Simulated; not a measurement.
Level of theory: DFT PBE, scalar-relativistic, plane waves, PAW. All cells share a 420 eV cutoff and Γ-centred k meshes spaced at most about 0.3 Å⁻¹ (about 0.25 or finer for metals, 2π included). No spin polarisation.

These are static total energies at zero pressure.

Two relaxed structures of Ba2Bi3:

A.

```xyz
5
Lattice="4.7744 0.0000 0.0000 0.0000 5.2379 0.0000 0.0000 0.0000 8.1764" Properties=species:S:1:pos:R:3 pbc="T T T"
Ba    0.0000    2.6190    4.0882
Ba    2.3872    2.6190    0.0000
Bi    2.3872    0.0000    2.4951
Bi    2.3872    0.0000    5.6813
Bi    0.0000    0.0000    0.0000
```

B.

```xyz
5
Lattice="-2.4414 3.9644 5.1335 2.4414 -3.9644 5.1335 2.4414 3.9644 -5.1335" Properties=species:S:1:pos:R:3 pbc="T T T"
Ba    0.0000    3.9644    2.2818
Ba    2.4414    0.0000    2.8517
Bi    0.0000    0.0000    0.0000
Bi    0.0000    1.6296    5.1335
Bi    2.4414    2.3348    0.0000
```

Question: Which is lower in energy, and by how much?

Answer: B is lower, by 61 meV/atom. A has space group Pmmm (No. 47), 40.9 Å³/atom and no gap on its mesh; B has space group Immm (No. 71), 39.7 Å³/atom and no gap. Counting all near atoms (those within 1.25 times the shortest distance at each site; a plus sign parts nearer from farther groups; a slash parts the counts of unlike sites), A has Ba 8/8+10, Bi 8/9 and B has Ba 8+3, Bi 4+4/9. Origin: A, invented; B, reached from a measured cell (COD), among other starts.

Spin–orbit coupling, which can matter for Bi, is left out. Cells relaxed within their symmetry can be saddle points.
